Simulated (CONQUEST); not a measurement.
The system is SnS.

```
Sn S
1.0
     3.98700    0.00000    0.00000
     0.00000    4.33400    0.00000
     0.00000    0.00000   11.20000
Sn S
4 4
Direct
  0.75044 0.87357 0.87733
  0.25581 0.37851 0.61899
  0.74607 0.62687 0.38143
  0.25227 0.11504 0.11992
  0.74190 0.52677 0.15252
  0.24503 0.01606 0.34550
  0.73995 0.96751 0.64773
  0.26062 0.48079 0.85623
```

The cell isn't the ideal one: atoms moved at random, drawn with an rms of 0.05 Å.

Base run:

```yaml
Program: CONQUEST 1.3
Functional: PBE
Potentials_or_basis: PseudoDojo NC PBE, DZP, multi-site functions of range 5 bohr, grid cutoff 120 Ha
k_mesh: 7 × 6 × 3
Occupations: fermi-dirac, width 0.05 eV
Spin: no spin polarisation
```

Its results: band gap on the k mesh 1.56 eV, indirect (least direct gap 1.88 eV); pressure 3.2 GPa; largest force 0.823 eV/Å.

Q: The run is repeated on the same cell with these changes: potentials or basis from PseudoDojo NC PBE, DZP, multi-site functions of range 5 bohr, grid cutoff 120 Ha to PseudoDojo NC PBE, DZP, multi-site functions of range 10 bohr, grid cutoff 120 Ha. What comes out?

A: Band gap on the k mesh 0.95 eV, indirect (least direct gap 1.04 eV); pressure 4.2 GPa; largest force 0.843 eV/Å.

Caveats: multi-site functions contract the basis, which raises the energy a little and makes forces and stress less exact; spin-orbit coupling is left out, which moves the levels of the heavy elements; an odd mesh through Γ misses points on the zone boundary, where band edges often lie; the basis of atomic orbitals isn't converged, which shifts pressures, moduli and gaps.

Timing: of two timed runs behind this (PBE single point), the shorter took 68 s of wall time and the longer 1.9 min, on one thread of Intel Xeon 6975P-C (Granite Rapids). Launch command: `Conquest`. The hosts were shared with other jobs, which can slow a run.
